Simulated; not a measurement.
**Be$_{2}$B: one input, then a changed one**

Structure from Materials Project entry mp-1432 (possibly hypothetical), not relaxed further.

First run: DFT, r2SCAN, all-electron LAPW, scalar-relativistic.

Command: `dft run input.yaml --threads 1 --pin off --max-ram 4096MiB --backend cpu --events-out ev --progress --plain --runs-dir out` The run took 12 s on 1 thread of Arm Neoverse V1, with other jobs on the host, peak memory 0.31 GiB.

```yaml
crystal:
  lattice:
    - [0.0, 2.2868789639, 2.2868789639]
    - [2.2868789639, 0.0, 2.2868789639]
    - [2.2868789639, 2.2868789639, 0.0]
  atoms:
    - { symbol: Be, position: [0.75, 0.75, 0.75] }
    - { symbol: Be, position: [0.25, 0.25, 0.25] }
    - { symbol: B, position: [0.0, 0.0, 0.0] }
kpoints:
  mp_grid: { grid: [15, 15, 15] }
  band_path:
    path:
      - [0.0, 0.0, 0.0]
      - [0.5, 0.0, 0.5]
      - [0.625, 0.25, 0.625]
      - [0.375, 0.375, 0.75]
      - [0.0, 0.0, 0.0]
      - [0.5, 0.5, 0.5]
      - [0.5, 0.25, 0.75]
      - [0.5, 0.0, 0.5]
    npoints: 14
scf:
  occupations: { method: fermi_dirac, width: 0.03 }
hamiltonian:
  xc: r2scan
  pseudopotentials: { kind: all_electron, lapw: { basis_error: 0.001 } }
output:
  forces: true
  stress: true
  eigenvalues: true
  populations: true
  dos: { projected: true, de: 0.2, e_range: [-14, 8] }
```

Result: converged; pressure -0.33 GPa; 6 SCF iterations.

The input is then changed:

```diff
@@ -5,7 +5,7 @@
     - [2.2868789639, 2.2868789639, 0.0]
   atoms:
-    - { symbol: Be, position: [0.75, 0.75, 0.75] }
-    - { symbol: Be, position: [0.25, 0.25, 0.25] }
-    - { symbol: B, position: [0.0, 0.0, 0.0] }
+    - { symbol: Be, position: [0.75, 0.75, 0.75], spin: 0.5 }
+    - { symbol: Be, position: [0.25, 0.25, 0.25], spin: -0.5 }
+    - { symbol: B, position: [0.0, 0.0, 0.0], spin: -1.0 }
 kpoints:
   mp_grid: { grid: [15, 15, 15] }
@@ -22,5 +22,5 @@
     npoints: 14
 scf:
-  occupations: { method: fermi_dirac, width: 0.03 }
+  occupations: { method: tetrahedron_uncorrected }
 hamiltonian:
   xc: r2scan
@@ -31,4 +31,5 @@
   eigenvalues: true
   populations: true
-  dos: { projected: true, de: 0.2, e_range: [-14, 8] }
+magnetization:
+  spin_polarized: true
```

**Question.** Predict the outcome of the changed run.

**Answer.** It converged; pressure -0.11 GPa; moment 0.00 μB; 16 SCF iterations.
